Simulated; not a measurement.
Crystal: SrMn2P2.

```
CELL_PARAMETERS angstrom
3.85173 0.00000 0.00000
-1.92586 3.33569 0.00000
0.00000 0.00000 7.12575
ATOMIC_POSITIONS crystal
Sr 0.00000 0.00000 0.00000
Mn 0.33333 0.66667 0.61223
Mn 0.66667 0.33333 0.38777
P 0.33333 0.66667 0.29406
P 0.66667 0.33333 0.70594
```

The cell is a database's computed one.

| Item | Value |
| --- | --- |
| Program | unnamed code |
| Task | relaxation of cell and atoms |
| Functional | RPBE |
| Potentials or basis | built-in PAW |
| Cutoff | 420 eV (not typed: the program's choice for these potentials) |
| k mesh | 8 × 8 × 4 |
| Occupations | fermi-dirac, width 0.05 eV |
| Spin | collinear spin, ferromagnetic start |
| Starting moments | [0.0, 4.0, 4.0, 0.0, 0.0] μB |

At the start: volume 18.31 Å³/atom.

Q: Where does the relaxation end?

A: It ends after 5 steps and the volume is 19.04 Å³/atom (+4.0 %); space group P-3m1 (No. 164, to 0.05 Å); moment 4.78 μB per cell.

Step by step:
```
step  energy change (eV)  largest force (eV/Å)  volume (Å³)
   1              0.0000                0.1754        91.55
   2             -0.0203                0.2459        94.16
   3             -0.0314                0.0182        95.02
   4             -0.0316                0.0012        95.21
   5             -0.0323                0.0014        95.21
```

Final structure:
```
Sr Mn P
1.0
     3.91392    0.00000    0.00000
    -1.95696    3.38956    0.00000
     0.00000    0.00000    7.17697
Sr Mn P
1 2 2
Direct
  0.00000 0.00000 0.00000
  0.33333 0.66667 0.61282
  0.66667 0.33333 0.38718
  0.33333 0.66667 0.29324
  0.66667 0.33333 0.70676
```

Caveat: the plane-wave basis is chosen anew once the cell has moved, so the energies of steps on either side of that aren't comparable; only a ferromagnetic start was run, and an antiferromagnetic order may lie lower in energy; the PAW data sets come from PBE, with cores solved anew for the run's functional, which leaves a small shift of forces and pressure.

Timing: the RPBE cell relaxation behind this (5 atoms in its input) took 13 s (wall time) on 2 threads of AMD EPYC 9R45 (Zen 5), with a peak memory of 0.55 GiB. Launch command: `dft run input.yaml --threads 2 --pin off --max-ram 5632MiB --backend cpu --events-out ev --progress --plain --runs-dir out`. The host was shared with other jobs. The program was a development build.
